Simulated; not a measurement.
## MgTe under changes of volume

One of the cells (26.262 Å³/atom); the others are scaled copies at fixed shape and fractional positions:

```
Te Mg
1.0
     0.00000    2.97240    2.97240
     2.97240    0.00000    2.97240
     2.97240    2.97240    0.00000
Te Mg
1 1
Direct
  0.50000 0.50000 0.50000
  0.00000 0.00000 0.00000
```

The cell comes from a database or a generator and needn't be the stable form of this composition.

```yaml
Program: an electronic-structure code
Functional: PBEsol
Potentials_or_basis: built-in PAW
Cutoff: "420 eV (not typed: the program's choice for these potentials)"
k_mesh: 8 × 8 × 8
Occupations: fermi-dirac, width 0.05 eV
Spin: no spin polarisation
```

| volume (Å³/atom) | energy over the lowest point (meV/atom) | pressure (GPa) | gap on the mesh (eV) |
| --- | --- | --- | --- |
| 24.686 | 7.32 | 2.3 | 0.47 |
| 25.211 | 1.80 | 1.1 | 0.46 |
| 25.736 | 0.00 | 0.0 | 0.45 |
| 26.262 | 1.55 | -0.9 | 0.44 |
| 26.787 | 6.11 | -1.8 | 0.43 |
| 27.312 | 13.38 | -2.6 | 0.42 |
| 27.837 | ? | ? | ? |

Question: What does the run at 27.837 Å³/atom give?

Answer: Energy over the lowest point 23.08 meV/atom; pressure -3.3 GPa; gap on the mesh 0.41 eV.

Worked out: A Birch-Murnaghan fit of order 3 (a polynomial in V^(-2/3)) to the other rows has its minimum at 25.75 Å³/atom with B0 = V·E''(V) = 50 GPa and B' = 4.2. It gives 23.09 meV/atom at 27.837 Å³/atom, against the run's 23.08, and -dE/dV = -3.3 GPa, against -3.3. A straight line through the other rows of the gap, of slope -0.495 eV per unit of ln V, extrapolates to 0.41 eV, against the run's 0.41.

Energies are extrapolated to zero smearing.

Caveats: spin-orbit coupling is left out, which moves the levels of the heavy elements; the PAW data sets come from PBE, with cores solved anew for the run's functional, which leaves a small shift of forces and pressure.

A mesh can miss the band edges.

Cost: 7 timed runs behind this (PBEsol single point; inputs of 2 atoms) took 1.3 to 1.8 s of wall time each (median 1.6 s), on 2 threads of Intel Xeon Platinum 8375C (Ice Lake). Launch command: `dft run input.yaml --threads 2 --pin off --max-ram 5632MiB --backend cpu --events-out ev --progress --plain --runs-dir out`. The hosts were shared, and the program was a development build.
